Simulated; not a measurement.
# Bands of GeS$_{2}$

```yaml
crystal:
  lattice:
    - [-2.74000, 2.74000, 4.57150]
    - [2.74000, -2.74000, 4.57150]
    - [2.74000, 2.74000, -4.57150]
  atoms:
    - { symbol: Ge, position: [0.00000, 0.00000, 0.00000] }
    - { symbol: Ge, position: [0.75000, 0.25000, 0.50000] }
    - { symbol: S, position: [0.37500, 0.36370, 0.48870] }
    - { symbol: S, position: [0.63630, 0.12500, 0.01130] }
    - { symbol: S, position: [0.87500, 0.88630, 0.51130] }
    - { symbol: S, position: [0.11370, 0.62500, 0.98870] }
```

Atom numbers follow the list: Ge1, Ge2, S3, S4, S5, S6.

The cell is COD entry 1528803, as deposited and not checked against the literature; nothing was relaxed.

Theory: DFT, PBE, all-electron LAPW, scalar-relativistic.

The runs use a Γ-centred 4×4×5 k mesh, Fermi–Dirac smearing of 0.03 eV, basis error target 0.5 meV/atom, no spin polarisation; this mesh doesn't keep the crystal's whole symmetry, which leaves small spurious terms.

Points in fractions of the reciprocal vectors of this cell: Γ (0, 0, 0), X (0, 0, 0.5), P (0.25, 0.25, 0.25), N (0, 0.5, 0), M (0.5, 0.5, -0.5), S (0.34, 0.66, -0.34), S0 (-0.34, 0.34, 0.34). The path joins them by straight lines in the order Γ–X–P–N–Γ–M–S–S0–Γ; legs that retrace an earlier one aren't tabulated. Energies are in eV from the top of the valence band.

Metal or insulator at this level of theory?

An insulator or semiconductor: gap 2.53 eV, indirect from Γ to M (0.5, 0.5, -0.5).

Tabulate bands 47 to 53, counted from the lowest band of the run, along the path.


```tsv
k (1/Å)	point	band 47	band 48	band 49	band 50	band 51	band 52	band 53
0.00	Γ	-1.68	-0.30	-0.30	0.00	2.81	3.09	3.28
0.20		-1.62	-0.68	-0.34	-0.18	3.09	3.22	3.60
0.41		-1.40	-0.76	-0.62	-0.41	3.23	3.26	4.28
0.61		-0.97	-0.92	-0.38	-0.32	2.99	3.07	4.41
0.81	X	-0.81	-0.81	-0.20	-0.20	2.80	2.80	4.61
0.90		-0.80	-0.80	-0.24	-0.24	2.82	2.82	4.61
0.98		-0.75	-0.75	-0.33	-0.33	2.87	2.87	4.60
1.07		-0.68	-0.68	-0.44	-0.44	2.93	2.93	4.57
1.15	P	-0.61	-0.61	-0.54	-0.54	2.95	2.95	4.55
1.30		-0.77	-0.67	-0.48	-0.42	2.93	3.00	4.48
1.44		-0.94	-0.77	-0.48	-0.30	3.02	3.09	4.62
1.58		-1.04	-0.90	-0.51	-0.28	3.18	3.24	4.57
1.73	N	-1.07	-0.96	-0.51	-0.30	3.22	3.37	4.51
1.89		-1.40	-0.85	-0.52	-0.24	3.18	3.40	4.44
2.06		-1.57	-0.94	-0.45	-0.18	3.20	3.43	3.85
2.23		-1.59	-0.58	-0.35	-0.09	3.00	3.30	3.36
2.40	Γ	-1.68	-0.30	-0.30	0.00	2.81	3.09	3.28
2.57		-1.66	-0.37	-0.37	-0.30	2.96	3.24	3.34
2.74		-1.68	-0.93	-0.49	-0.49	2.96	3.07	3.99
2.91		-1.85	-1.54	-0.46	-0.46	2.63	2.77	3.73
3.08	M	-1.82	-1.82	-0.40	-0.40	2.53	2.53	3.45
3.18		-1.81	-1.59	-0.44	-0.37	2.53	2.59	3.47
3.27		-1.75	-1.27	-0.52	-0.29	2.55	2.75	3.53
3.36		-1.65	-0.97	-0.65	-0.18	2.62	2.98	3.60
3.45	S	-1.52	-0.79	-0.72	-0.09	2.74	3.19	3.70
3.65		-1.33	-0.85	-0.57	-0.13	3.03	3.30	4.05
3.85		-1.07	-0.96	-0.51	-0.30	3.22	3.37	4.51
4.05		-1.33	-0.85	-0.57	-0.13	3.03	3.30	4.05
4.25	S0	-1.52	-0.79	-0.72	-0.09	2.74	3.19	3.70
4.45		-1.17	-1.06	-0.55	-0.11	3.05	3.47	4.01
4.64		-1.42	-0.81	-0.67	-0.26	3.29	3.59	4.00
4.84		-1.55	-0.66	-0.37	-0.14	3.09	3.36	3.44
5.03	Γ	-1.68	-0.30	-0.30	0.00	2.81	3.09	3.28
```

The run behind this (6 atoms in its input) took 4.6 min of wall time on 2 threads (processor not recorded). The program was a development build.
